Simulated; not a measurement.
A crystal relaxed with r2SCAN has space group C2/m (No. 12) and a = 6.514 Å, b = 8.499 Å, c = 4.688 Å, β = 102.8°.

```json
{"atom": "Sc", "site": "4g", "x": "0.5000", "y": "0.1903", "z": "0.0000"}
{"atom": "Si", "site": "4i", "x": "0.2240", "y": "0.0000", "z": "0.4081"}
{"atom": "Xx", "site": "8j", "x": "0.7640", "y": "0.8424", "z": "0.7868"}
{"atom": "Xx", "site": "2c", "x": "0.0000", "y": "0.0000", "z": "0.5000"}
{"atom": "Xx", "site": "4i", "x": "0.6061", "y": "0.0000", "z": "0.2795"}
```

r2SCAN gives an indirect gap of 4.95 eV, from Γ to Y; the least direct gap is 5.13 eV at Y. HSE06 gives an indirect gap of 6.39 eV, from Γ to Y; the least direct gap is 6.58 eV at Y. PBE gives an indirect gap of 4.41 eV, from Γ to Y; the least direct gap is 4.59 eV at Y. Meshes: r2SCAN 6×6×6, HSE06 4×4×4, PBE 6×6×6. r2SCAN's ε∞ is 3.4 along x and y, 3.2 along z.

Q: Which element is Xx?
A. Se
B. S
C. O
D. Te

A: C. Xx is O: Sc₂Si₂O₇ (C2/m) from a database of computed structures. Sc has 6 O at 2.09–2.19 Å; Si has 4 O at 1.61–1.63 Å; O has 1 Si at 1.63 Å and 2 Sc at 2.09–2.19 Å; O has 2 Si at 1.61 Å; O has 1 Si at 1.63 Å and 2 Sc at 2.10 Å.

The values are computed, spin-unpolarised, and not measurements.

The meshes of the hybrids are coarse, so their gaps aren't converged to the digits shown.

For a response run the program warns that the ground state's bands aren't all converged, so ε∞ carries an extra error.

Run times: 7 timed runs behind this (inputs of 11 atoms) needed 7.9 to 50 s of wall time each (median 43 s), on one NVIDIA H100 GPU, with 2 threads of AMD EPYC 7R13 (Zen 3). Of these: r2SCAN single point, 7.9 s; PBE band structure, 11 s; r2SCAN relaxation, 20 s; PBE relaxation, 43 s; HSE06 single point, 50 s. Each time covers all that its run computed. The hosts were shared with other jobs. The program was a development build.
